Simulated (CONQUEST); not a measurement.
**GaAgS2 in CONQUEST: convergence with k mesh**

The system is GaAgS2.

```
Ag Ga S
1.0
     5.75400    0.00000    0.00000
     0.00000    5.75400    0.00000
     0.00000    0.00000   10.29500
Ag Ga S
4 4 8
Direct
  0.00234 0.49723 0.24967
  0.50234 0.99723 0.74967
  0.49898 0.50306 0.50013
  0.99898 0.00306 0.00013
  0.49942 0.99795 0.25170
  0.99942 0.49795 0.75170
  0.49937 0.50058 0.99975
  0.99937 0.00058 0.49975
  0.24797 0.80097 0.37540
  0.74797 0.30097 0.87540
  0.19626 0.24905 0.62682
  0.69626 0.74905 0.12682
  0.24951 0.69535 0.87363
  0.74951 0.19535 0.37363
  0.30346 0.24698 0.12586
  0.80346 0.74698 0.62586
```

The cell isn't the ideal one: atoms moved at random.

| Property | Result |
| --- | --- |
| Program | CONQUEST 1.3 |
| Task | convergence study |
| Functional | LDA |
| Potentials or basis | PseudoDojo NC LDA, SZP, grid cutoff 120 Ha |
| k mesh | 1 × 1 × 1 |
| Occupations | fermi-dirac, width 0.05 eV |
| Spin | no spin polarisation |

These are the settings of the first run; the series varies k mesh, with any setting tied to it.

Hardware: 1 thread of Intel(R) Xeon(R) Platinum 8488C (Sapphire Rapids) (shared host).

Problem. The values tried are 1 × 1 × 1, 2 × 2 × 1, 2 × 2 × 2, 3 × 3 × 2, 4 × 4 × 2, 4 × 4 × 3, 5 × 5 × 3, 6 × 6 × 4, 7 × 7 × 4, loosest first. From which on does the largest force stay within 0.005 eV/Å of the tightest run that finished?

Solution. From 3 × 3 × 2 on.

```csv
k mesh,"energy less the tightest run, at zero smearing (meV/atom)",pressure (GPa),largest force (eV/Å),gap on the mesh (eV),SCF cycles,CPU time (s),peak memory (GiB)
1 × 1 × 1,99.20,2.19,1.571,1.545,7,60,1.8
2 × 2 × 1,18.67,1.72,1.716,1.542,7,62,1.8
2 × 2 × 2,5.98,1.67,1.783,1.550,7,65,1.8
3 × 3 × 2,0.49,1.64,1.792,1.550,7,69,1.8
4 × 4 × 2,0.21,1.64,1.794,1.550,7,80,1.8
4 × 4 × 3,0.08,1.64,1.795,1.550,7,86,1.8
5 × 5 × 3,0.02,1.64,1.795,1.550,7,87,1.8
6 × 6 × 4,0.00,1.64,1.795,1.550,7,140,1.8
7 × 7 × 4,0.00,1.64,1.795,1.550,7,160,1.8
```

Against the tightest run, the energy stays within 1 meV/atom from 3 × 3 × 2 on; the pressure stays within 0.1 GPa from 2 × 2 × 1 on; the gap on the mesh stays within 0.01 eV from 1 × 1 × 1 on. Meshes of other sizes hit other points, so gaps and Fermi surfaces needn't settle smoothly. The tightest run that finished is the yardstick and may itself not be fully converged.

Caveat, for the tightest run too: the atomic basis is small; an odd mesh through Γ misses points on the zone boundary, where band edges often lie; the basis of atomic orbitals isn't converged, which shifts pressures, moduli and gaps.
